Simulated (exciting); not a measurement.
Write the native input for exciting sodium that does the following.

| Item | Value |
| --- | --- |
| Task | single point |
| Functional | PBE |
| Potentials or basis | all-electron LAPW+lo, shipped species files, valence relativity iora* |
| rgkmax | 9 |
| k mesh | 8 × 8 × 8 |
| Occupations | gaussian, width 0.1 eV |
| Spin | no spin polarisation |
| outputlevel | normal |
| gmaxvr (cutoff of density and potential) | 14 1/bohr |
| lmaxapw (and lmaxmat) | 10 |
| lmaxvr | 8 |
| nempty | 10 |
| Valence relativity | iora* |
| epsengy | 1e-05 Ha |
| epspot | 1e-05 Ha |
| maxscl | 60 |
| Muffin-tin radii | Sb 2.3, As 2.0 bohr |

The system is SbAs.

```
Sb As
1.0
     2.01275    1.16206    3.61233
    -2.01275    1.16206    3.61233
     0.00000   -2.32412    3.61233
Sb As
1 1
Direct
  0.50000 0.50000 0.50000
  0.00000 0.00000 0.00000
```

Measurements of this composition are mostly on another form, of space group No. 160.

One way to write it, as run:

input.xml

```xml
<input>
  <title>SbAs</title>
  <structure speciespath="./" tshift="false">
    <crystal scale="1">
      <basevect>3.803546257341 2.195978455529 6.826320670794</basevect>
      <basevect>-3.803546257341 2.195978455529 6.826320670794</basevect>
      <basevect>0.000000000000 -4.391956911058 6.826320670794</basevect>
    </crystal>
    <species speciesfile="Sb.xml" rmt="2.3">
      <atom coord="0.500000000000 0.500000000000 0.500000000000"/>
    </species>
    <species speciesfile="As.xml" rmt="2">
      <atom coord="0.000000000000 0.000000000000 0.000000000000"/>
    </species>
  </structure>
  <groundstate do="fromscratch" ngridk="8 8 8" rgkmax="9" gmaxvr="14" lmaxapw="10" lmaxmat="10" lmaxvr="8" xctype="GGA_PBE" stype="Gaussian" swidth="0.00367493" nempty="10" ValenceRelativity="iora*" epsengy="1e-05" epspot="1e-05" maxscl="60" tforce="true" outputlevel="normal"/>
  <properties>
    <chargedensityplot>
      <plot3d>
        <box grid="22 22 22">
          <origin coord="0 0 0"/>
          <point coord="1 0 0"/>
          <point coord="0 1 0"/>
          <point coord="0 0 1"/>
        </box>
      </plot3d>
    </chargedensityplot>
    <elfplot>
      <plot3d>
        <box grid="22 22 22">
          <origin coord="0 0 0"/>
          <point coord="1 0 0"/>
          <point coord="0 1 0"/>
          <point coord="0 0 1"/>
        </box>
      </plot3d>
    </elfplot>
    <exccplot>
      <plot3d>
        <box grid="22 22 22">
          <origin coord="0 0 0"/>
          <point coord="1 0 0"/>
          <point coord="0 1 0"/>
          <point coord="0 0 1"/>
        </box>
      </plot3d>
    </exccplot>
  </properties>
</input>
```

Potentials or basis: all-electron LAPW+lo, shipped species files, valence relativity iora*.

Command:

```bash
$ OMP_NUM_THREADS=1 exciting_smp
```

It gave:

- Band gap on the k mesh: none (metal or under the smearing width)
- All electrons inside the program's atomic spheres: Sb 48.07; As 30.26 (radii Sb 2.3, As 2.0 bohr)
- Density of states at the Fermi level: 0.78 states/eV per cell

Caveat: the log's total energy holds no entropy term; the free energy is that total less TS from the occupations.

Wall time 7.5 min on 1 thread of Arm Neoverse V1 (shared host), peak memory 0.15 GiB.
